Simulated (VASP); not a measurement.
Set up this calculation in VASP 6.6.1, as the native input.

* Task: single point
* Functional: PBE
* Potentials or basis: VASP PAW PBE potentials, release 64 (Cs_sv, H)
* Cutoff: 520 eV
* k mesh: 8 × 8 × 8
* Occupations: gaussian, width 0.02 eV
* Spin: no spin polarisation
* Dipole correction: no
* Further INCAR settings: ALGO = Fast; EDIFF = 1e-06; NBANDS = 12

The structure of CsH lies in POSCAR:

```
CsH
1.0
    0.0000000000      3.2165046880      3.2165046880
    3.2165046880      0.0000000000      3.2165046880
    3.2165046880      3.2165046880      0.0000000000
Cs H
1 1
Direct
    0.0000000000      0.0000000000      0.0000000000
    0.5000000000      0.5000000000      0.5000000000
```

These files were run (other wordings do the same):

INCAR

```
SYSTEM = CsH
PREC     = Accurate       ! precision mode
ENCUT    = 520            ! plane-wave cutoff, eV
EDIFF    = 1E-6           ! SCF threshold, eV
ISMEAR   = 0              ! smearing method
SIGMA    = 0.02           ! smearing width, eV
LREAL    = .FALSE.        ! projectors in reciprocal space
LASPH    = .TRUE.         ! aspherical terms in the spheres
NELM     = 100            ! most SCF steps
ALGO     = Fast           ! electronic algorithm
ISIF     = 2              ! what is computed and relaxed
LWAVE    = .FALSE.        ! write WAVECAR
LCHARG   = .FALSE.        ! write CHGCAR
GGA      = PE             ! functional
NBANDS   = 12             ! bands
```

KPOINTS

```
Automatic mesh
0
G
  8 8 8
  0 0 0
```

Potentials or basis: VASP PAW PBE potentials, release 64 (Cs_sv, H).

The run is started by

```sh
$ cat potpaw_PBE.64/Cs_sv/POTCAR potpaw_PBE.64/H/POTCAR > POTCAR
$ mpirun -np 1 vasp_std > vasp.out
```

It gave:

* Pressure: 0.0 GPa
* Band gap on the k mesh: 2.34 eV, direct

Caveat: spin-orbit coupling is left out, which moves the levels of the heavy elements.

It took 19 s on 1 thread of Intel(R) Xeon(R) Platinum 8259CL CPU @ 2.50GHz (Skylake/Cascade Lake) (shared host), peak memory 0.2 GiB.
